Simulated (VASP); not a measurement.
# Al2O3 (Corundum) (P1) in VASP: convergence with ENCUT

Aim: find how far ENCUT must go before the results for Al2O3 (Corundum) settle, at PBE. This setting moves, with any that are tied to it; all else stays.

Everything below comes from runs of VASP 6.6.1. Logs are shortened: lines on timing, memory, paths and dates and some standing lists are left out, and cuts for length are marked.

### Step 1. The cell of the first run

The typed cell holds 10 atoms: a = 5.130 Å, b = 5.130 Å, c = 5.130 Å, α = 55.29°, β = 55.29°, γ = 55.29°.

The cell isn't the ideal one: atoms moved at random, drawn with an rms of 0.02 Å.

### Step 2. With ENCUT 200 eV

The input, INCAR:

```
SYSTEM = Al2O3
PREC = Accurate
ENCUT = 200
EDIFF = 1E-7
ISMEAR = 0
SIGMA = 0.02
LREAL = .FALSE.
LASPH = .TRUE.
NELM = 100
ALGO = Fast
ISIF = 2
LWAVE = .FALSE.
LCHARG = .FALSE.
GGA = PE
NBANDS = 35
```

The input, KPOINTS:

```
Automatic mesh
0
G
  5 5 5
  0 0 0
```

The input, POSCAR:

```
Al2O3
1.0
    2.3802500000      1.3742379782      4.3318666667
   -2.3802500000      1.3742379782      4.3318666667
    0.0000000000     -2.7484759565      4.3318666667
Al O
4 6
Direct
    0.8504420000      0.8534970000      0.8543870000
    0.6517230000      0.6503900000      0.6448090000
    0.1502700000      0.1493400000      0.1426240000
    0.3554150000      0.3524580000      0.3511760000
    0.0574360000      0.7478650000      0.4446230000
    0.7483900000      0.4446290000      0.0599950000
    0.4422920000      0.0555640000      0.7540170000
    0.9418860000      0.2500310000      0.5586130000
    0.2508860000      0.5573480000      0.9420050000
    0.5558100000      0.9401560000      0.2506560000
```

Potentials or basis: VASP PAW PBE potentials, release 64 (Al, O).

On the command line:

```bash
> cat potpaw_PBE.64/Al/POTCAR potpaw_PBE.64/O/POTCAR > POTCAR
> mpirun -np 1 vasp_std > vasp.out
```

It took 41 s on 1 thread of Intel Xeon Platinum 8559C (Emerald Rapids), shared host; peak memory 0.15 GiB.

Results:

```yaml
Free_energy: -77.7850 eV
Largest_force: 0.895 eV/Å
Band_gap_on_the_k_mesh: 5.16 eV, direct
```

### Step 3. With ENCUT 250 eV

Edit INCAR of step 2 so:

```diff
@@ -2,3 +2,3 @@
 PREC = Accurate
-ENCUT = 200
+ENCUT = 250
 EDIFF = 1E-7
```

KPOINTS is that of step 2.

POSCAR is that of step 2.

Potentials or basis: VASP PAW PBE potentials, release 64 (Al, O).

On the command line:

```bash
> cat potpaw_PBE.64/Al/POTCAR potpaw_PBE.64/O/POTCAR > POTCAR
> mpirun -np 1 vasp_std > vasp.out
```

It took 87 s on 1 thread of Intel Xeon Platinum 8559C (Emerald Rapids), shared host; peak memory 0.16 GiB.

What came out:

* Free energy: -77.4477 eV
* Largest force: 0.644 eV/Å
* Band gap on the k mesh: 6.01 eV, direct

### Step 4. With ENCUT 300 eV

Edit INCAR of step 3 so:

```diff
@@ -2,3 +2,3 @@
 PREC = Accurate
-ENCUT = 250
+ENCUT = 300
 EDIFF = 1E-7
```

KPOINTS is that of step 3.

POSCAR is that of step 3.

On the command line:

```bash
> cat potpaw_PBE.64/Al/POTCAR potpaw_PBE.64/O/POTCAR > POTCAR
> mpirun -np 1 vasp_std > vasp.out
```

Run time: 76 s. Hardware: 1 thread of Intel Xeon Platinum 8559C (Emerald Rapids), shared host; peak memory 0.18 GiB.

Results:

- Free energy: -75.6520 eV
- Largest force: 0.566 eV/Å
- Band gap on the k mesh: 6.09 eV, direct

### Step 5. With ENCUT 350 eV

Edit INCAR of step 4 so:

```diff
@@ -2,3 +2,3 @@
 PREC = Accurate
-ENCUT = 300
+ENCUT = 350
 EDIFF = 1E-7
```

KPOINTS is that of step 4.

POSCAR is that of step 4.

On the command line:

```bash
> cat potpaw_PBE.64/Al/POTCAR potpaw_PBE.64/O/POTCAR > POTCAR
> mpirun -np 1 vasp_std > vasp.out
```

Wall time 1.8 min (1 thread of Intel Xeon Platinum 8559C (Emerald Rapids), shared host); peak memory 0.21 GiB.

What came out:

| Property | Result |
| --- | --- |
| Free energy | -75.0255 eV |
| Largest force | 0.598 eV/Å |
| Band gap on the k mesh | 6.15 eV, direct |

### Step 6. With ENCUT 400 eV

Edit INCAR of step 5 so:

```diff
@@ -2,3 +2,3 @@
 PREC = Accurate
-ENCUT = 350
+ENCUT = 400
 EDIFF = 1E-7
```

KPOINTS is that of step 5.

POSCAR is that of step 5.

Potentials or basis: VASP PAW PBE potentials, release 64 (Al, O).

On the command line:

```bash
> cat potpaw_PBE.64/Al/POTCAR potpaw_PBE.64/O/POTCAR > POTCAR
> mpirun -np 1 vasp_std > vasp.out
```

Wall time 2.1 min (1 thread of Intel Xeon Platinum 8559C (Emerald Rapids), shared host); peak memory 0.24 GiB.

Results:

```yaml
Free_energy: -74.8694 eV
Largest_force: 0.618 eV/Å
Band_gap_on_the_k_mesh: 6.19 eV, direct
```

### Step 7. With ENCUT 450 eV

Edit INCAR of step 6 so:

```diff
@@ -2,3 +2,3 @@
 PREC = Accurate
-ENCUT = 400
+ENCUT = 450
 EDIFF = 1E-7
```

KPOINTS is that of step 6.

POSCAR is that of step 6.

On the command line:

```bash
> cat potpaw_PBE.64/Al/POTCAR potpaw_PBE.64/O/POTCAR > POTCAR
> mpirun -np 1 vasp_std > vasp.out
```

Run time: 2.1 min. Hardware: 1 thread of Intel Xeon Platinum 8559C (Emerald Rapids), shared host; peak memory 0.26 GiB.

What came out:

```yaml
Free_energy: -74.7618 eV
Largest_force: 0.619 eV/Å
Band_gap_on_the_k_mesh: 6.18 eV, direct
```

### Step 8. With ENCUT 500 eV

Edit INCAR of step 7 so:

```diff
@@ -2,3 +2,3 @@
 PREC = Accurate
-ENCUT = 450
+ENCUT = 500
 EDIFF = 1E-7
```

KPOINTS is that of step 7.

POSCAR is that of step 7.

On the command line:

```bash
> cat potpaw_PBE.64/Al/POTCAR potpaw_PBE.64/O/POTCAR > POTCAR
> mpirun -np 1 vasp_std > vasp.out
```

Wall time 5.2 min (1 thread of Intel Xeon Platinum 8559C (Emerald Rapids), shared host); peak memory 0.31 GiB.

What came out:

```
Free energy            : -74.7270 eV
Pressure               : 7.2 GPa
Largest force          : 0.619 eV/Å
Band gap on the k mesh : 6.18 eV, direct
```

### Step 9. With ENCUT 600 eV

Edit INCAR of step 8 so:

```diff
@@ -2,3 +2,3 @@
 PREC = Accurate
-ENCUT = 500
+ENCUT = 600
 EDIFF = 1E-7
```

KPOINTS is that of step 8.

POSCAR is that of step 8.

Potentials or basis: VASP PAW PBE potentials, release 64 (Al, O).

On the command line:

```bash
> cat potpaw_PBE.64/Al/POTCAR potpaw_PBE.64/O/POTCAR > POTCAR
> mpirun -np 1 vasp_std > vasp.out
```

Run time: 7.1 min. Hardware: 1 thread of Intel Xeon Platinum 8559C (Emerald Rapids), shared host; peak memory 0.34 GiB.

What came out:

- Free energy: -74.7474 eV
- Pressure: 6.9 GPa
- Largest force: 0.619 eV/Å
- Band gap on the k mesh: 6.18 eV, direct

### Step 10. With ENCUT 800 eV

Edit INCAR of step 9 so:

```diff
@@ -2,3 +2,3 @@
 PREC = Accurate
-ENCUT = 600
+ENCUT = 800
 EDIFF = 1E-7
```

KPOINTS is that of step 9.

POSCAR is that of step 9.

Potentials or basis: VASP PAW PBE potentials, release 64 (Al, O).

On the command line:

```bash
> cat potpaw_PBE.64/Al/POTCAR potpaw_PBE.64/O/POTCAR > POTCAR
> mpirun -np 1 vasp_std > vasp.out
```

OUTCAR:

```text
SYSTEM = Al2O3
   PREC = Accurate
   ENCUT = 800
   EDIFF = 1E-7
   ISMEAR = 0
   LREAL = .FALSE.
   LASPH = .TRUE.
   NELM = 100
   ISIF = 2
   GGA = PE

 ion  position               nearest neighbor table
   1  0.850  0.853  0.854-  10 1.84   8 1.85   9 1.86   7 1.97   6 1.97   5 1.98   2 2.65   3 2.77
                             3 2.79   3 2.82   2 3.20   2 3.23   2 3.24
   2  0.652  0.650  0.645-  10 1.85   8 1.85   9 1.87   5 1.95   7 1.97   6 1.99   1 2.65   4 2.78
                             4 2.79   4 2.80   1 3.20   1 3.23   1 3.24
   3  0.150  0.149  0.143-   7 1.82   6 1.85   5 1.87   9 1.97  10 1.97   8 2.00   4 2.67   1 2.77
                             1 2.79   1 2.82   4 3.20   4 3.21   4 3.22
   4  0.355  0.352  0.351-   6 1.84   5 1.85   7 1.87   9 1.98  10 1.99   8 1.99   3 2.67   2 2.78
                             2 2.79   2 2.80   3 3.20   3 3.21   3 3.22
   5  0.057  0.748  0.445-   4 1.85   3 1.87   2 1.95   1 1.98
   6  0.748  0.445  0.060-   4 1.84   3 1.85   1 1.97   2 1.99
   7  0.442  0.056  0.754-   3 1.82   4 1.87   1 1.97   2 1.97
   8  0.942  0.250  0.559-   1 1.85   2 1.85   4 1.99   3 2.00
   9  0.251  0.557  0.942-   1 1.86   2 1.87   3 1.97   4 1.98
  10  0.556  0.940  0.251-   1 1.84   2 1.85   3 1.97   4 1.99

  LATTYP: Found a trigonal (rhomboedric) cell.
 ALAT       =     5.1302230849
 COS(alpha) =     0.5694707703

  Lattice vectors:

 A1 = (   2.3802500000,   1.3742379782,   4.3318666667)
 A2 = (  -2.3802500000,   1.3742379782,   4.3318666667)
 A3 = (   0.0000000000,  -2.7484759565,   4.3318666667)

Analysis of symmetry for initial positions (statically):
=====================================================================
 Subroutine PRICEL returns:
 Original cell was already a primitive cell.

 Routine SETGRP: Setting up the symmetry group for a
 trigonal (rhombohedral) supercell.

 Subroutine GETGRP returns: Found  1 space group operations
 (whereof  1 operations were pure point group operations)
 out of a pool of 12 trial point group operations.

The static configuration has the point symmetry C_1 .

Analysis of symmetry for dynamics (positions and initial velocities):
=====================================================================
 Subroutine PRICEL returns:
 Original cell was already a primitive cell.

 Routine SETGRP: Setting up the symmetry group for a
 trigonal (rhombohedral) supercell.

 Subroutine GETGRP returns: Found  1 space group operations
 (whereof  1 operations were pure point group operations)
 out of a pool of 12 trial point group operations.

The dynamic configuration has the point symmetry C_1 .

 Subroutine INISYM returns: Found  1 space group operations
 (whereof  1 operations are pure point group operations),
[... 111 lines left out ...]
   NELM   =    100;   NELMIN=  2; NELMDL= -5     # of ELM steps
   EDIFF  = 0.1E-06   stopping-criterion for ELM
   LREAL  =      F    real-space projection
   EDIFFG = 0.1E-05   stopping-criterion for IOM
   NSW    =      0    number of steps for IOM
   IBRION =     -1    ionic relax: 0-MD 1-quasi-New 2-CG
   NFREE  =      0    steps in history (QN), initial steepest desc. (CG)
   ISIF   =      2    stress and relaxation
   ISYM   =      2    0-nonsym 1-usesym 2-fastsym
   POTIM  = 0.5000    time-step for ionic-motion
   TEBEG  =    0.0;   TEEND  =   0.0 temperature during run
   PSTRESS=    0.0 pullay stress
   NELECT =      48.0000    total number of electrons
   NUPDOWN=      -1.0000    fix difference up-down
   EMIN   =  10.00;   EMAX   =-10.00  energy-range for DOS
   EFERMI =   0.00;   METHOD = LEGACY
   ISMEAR =     0;   SIGMA  =   0.02  broadening in eV -4-tet -1-fermi 0-gaus
   EFERMI_NEDOS =   21; number of points for ismear=-14 and -15
   IALGO  =     68    algorithm
   IMIX   =      4    mixing-type and parameters
     AMIX     =   0.40;   BMIX     =  1.00
     AMIX_MAG =   1.60;   BMIX_MAG =  1.00
  volume/ion in A,a.u.               =       8.50        57.37
  Fermi-wavevector in a.u.,A,eV,Ry     =   1.353064  2.556920 24.909299  1.830782
  Thomas-Fermi vector in A             =   2.480350
   LORBIT       =      0    0 simple, 1 ext, 2 COOP (PROOUT), +10 PAW based schemes
   GGA     = PE    functional components
   LHFCALC =     F    Hartree Fock is set to
   AEXX    =    0.0000 exact exchange contribution
   IVDW    =     0    specifies the selected vdW correction
   LEPSILON=     F    determine dielectric tensor
   LRPA    =     F    only Hartree local field effects (RPA)
 non-spin polarized calculation
 RMM-DIIS sequential band-by-band and
 Gauss-broadening in eV      SIGMA  =   0.02
  energy-cutoff  :      800.00
  volume of cell :       85.02
 maximum number of plane-waves:      4383
   NGX = 23   NGY = 23   NGZ = 23

 number of electron      48.0000002 magnetization

 Free energy of the ion-electron system (eV)
  ---------------------------------------------------
  ext. energy  EPLUGINS =         0.00000000
  ---------------------------------------------------
  free energy    TOTEN  =       -74.78538162 eV

  energy without entropy =      -74.78538162  energy(sigma->0) =      -74.78538162

 E-fermi :   6.3179     XC(G=0): -11.6858

 val. band max:        6.1668606164   @ k =   0.0000   0.0000   0.0000
 cond. band min:      12.3508941787   @ k =   0.0000   0.0000   0.0000
 fundamental gap:      6.1840335623
 Fermi energy:         6.3179341329

 k-point     1 :       0.0000    0.0000    0.0000
  band No.  band energies     occupation
      1     -13.1006      2.00000
      2     -10.7657      2.00000
      3     -10.5349      2.00000
      4     -10.4626      2.00000
      5     -10.2093      2.00000
      6     -10.1274      2.00000
[... 901 lines left out ...]
     34      19.5386      0.00000
     35      19.7887      0.00000

 [... further k-points ...]
[... 5 lines left out ...]
  --------------------------------------------------------------------------------------
  -------------------------------------------------------------------------------------
  Total        4.1483085      3.7254512      3.5516560      0.2158627     -0.2499707     -0.1304513
  in kB       78.1755201     70.2067076     66.9315096      4.0679660     -4.7107363     -2.4583753
  external PRESSURE =      71.7712458 kB  Pullay stress =       0.0000000 kB

 VOLUME and BASIS-vectors are now :
 -----------------------------------------------------------------------------
  energy-cutoff  :      800.00
  volume of cell :       85.02
      direct lattice vectors                 reciprocal lattice vectors
     2.380250000  1.374237978  4.331866667     0.210061968  0.121279334  0.076949121
    -2.380250000  1.374237978  4.331866667    -0.210061968  0.121279334  0.076949121
     0.000000000 -2.748475957  4.331866667     0.000000000 -0.242558668  0.076949121

 POSITION                                       TOTAL-FORCE (eV/Angst)
 -----------------------------------------------------------------------------------
     -0.00727     -0.00664     11.08233         0.204623      0.216504      0.021837
      0.00317      0.01717      8.43381         0.026809     -0.294321     -0.218296
      0.00221      0.01974      1.91570        -0.145055     -0.518962      0.304693
      0.00704      0.00759      4.58766        -0.119753     -0.176306     -0.291188
     -1.64339     -0.11536      5.41450        -0.220717      0.077182      0.065810
      0.72303      1.47460      5.42789         0.157674      0.159449     -0.095382
      0.92051     -1.38822      5.42295         0.115466      0.441026     -0.289064
      1.64679      0.10264      7.58306         0.116126      0.157236      0.053664
     -0.72946     -1.47837      7.58180         0.079736     -0.056703      0.087293
     -0.91484      1.36689      7.56613        -0.214909     -0.005105      0.360632
 -----------------------------------------------------------------------------------
    total drift:                                0.000076      0.000030     -0.000002

  FREE ENERGIE OF THE ION-ELECTRON SYSTEM (eV)
  ---------------------------------------------------
  free  energy   TOTEN  =       -74.7853816159 eV

  energy  without entropy=      -74.7853816159  energy(sigma->0) =      -74.78538162
```

stdout:

```text
POSCAR found type information on POSCAR AlO
 POSCAR found :  2 types and      10 ions
 scaLAPACK will be used
 LDA part: xc-table for (Slater+PW92), standard interpolation
 POSCAR, INCAR and KPOINTS ok, starting setup
 FFT: planning ... GRIDC
 FFT: planning ... GRID_SOFT
 FFT: planning ... GRID
 WAVECAR not read
 entering main loop
```

It took 10 min on 1 thread of Intel Xeon Platinum 8559C (Emerald Rapids), shared host; peak memory 0.45 GiB.

What came out:

| Property | Result |
| --- | --- |
| Free energy | -74.7854 eV |
| Pressure | 7.2 GPa |
| Largest force | 0.619 eV/Å |
| Band gap on the k mesh | 6.18 eV, direct |

### Step 11. The series at a glance

```csv
ENCUT,"energy less the tightest run, at zero smearing (meV/atom)",largest force (eV/Å),gap on the mesh (eV),SCF cycles,CPU time (s),peak memory (GiB)
200 eV,-299.96,0.895,5.163,15,35,0.15
250 eV,-266.23,0.644,6.015,16,80,0.16
300 eV,-86.66,0.566,6.093,16,70,0.18
350 eV,-24.01,0.598,6.153,17,100,0.21
400 eV,-8.40,0.618,6.186,16,120,0.24
450 eV,2.36,0.619,6.183,16,120,0.26
500 eV,5.84,0.619,6.180,17,310,0.31
600 eV,3.80,0.619,6.181,17,420,0.34
800 eV,0.00,0.619,6.184,17,600,0.45
```

Against the tightest run, the largest force stays within 0.005 eV/Å from 400 eV on; the gap on the mesh stays within 0.01 eV from 400 eV on. Not settled before the last step: the energy (to 1 meV/atom). The tightest run that finished is the yardstick and may itself not be fully converged.
